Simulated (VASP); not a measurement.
## SnS: single point with PBE

SnS:

```
Sn S
1.0
     0.00000    2.90000    2.90000
     2.90000    0.00000    2.90000
     2.90000    2.90000    0.00000
Sn S
1 1
Direct
  0.50000 0.50000 0.50000
  0.00000 0.00000 0.00000
```

Measurements of this composition are mostly on another form, of space group No. 62.

```json
{
 "Program": "VASP 6.6.1",
 "Task": "single point",
 "Functional": "PBE",
 "Potentials or basis": "VASP PAW PBE potentials, release 64 (Sn_d_GW, S_GW)",
 "Cutoff": "450 eV",
 "k mesh": "4 × 4 × 4",
 "Occupations": "gaussian, width 0.02 eV",
 "Spin": "no spin polarisation"
}
```

```yaml
Pressure: -0.3 GPa
Band_gap_on_the_k_mesh: 0.61 eV, direct
```

Levels at points of the mesh, in eV from the valence-band top:
| k point | band 7 | band 8 | band 9 | band 10 | band 11 | band 12 | band 13 | band 14 |
| --- | --- | --- | --- | --- | --- | --- | --- | --- |
| (0.00, 0.00, 0.00) | -4.84 | -2.64 | -2.64 | -2.64 | 4.82 | 4.82 | 4.82 | 5.93 |
| (0.50, 0.00, 0.00) | -8.27 | -2.43 | -2.43 | 0.00 | 0.61 | 1.45 | 1.45 | 8.29 |
| (0.50, 0.50, 0.00) | -5.88 | -5.85 | -4.01 | -4.01 | 3.01 | 5.44 | 5.44 | 5.48 |

It took 5.4 s on 1 thread of Intel(R) Xeon(R) 6975P-C (Granite Rapids), on a shared host, peak memory 0.16 GiB.

Caveat: the k mesh is coarse (spacing up to 0.47 Å⁻¹), so the values aren't converged; spin-orbit coupling is left out, which moves the levels of the heavy elements. A k mesh can miss the band edges.
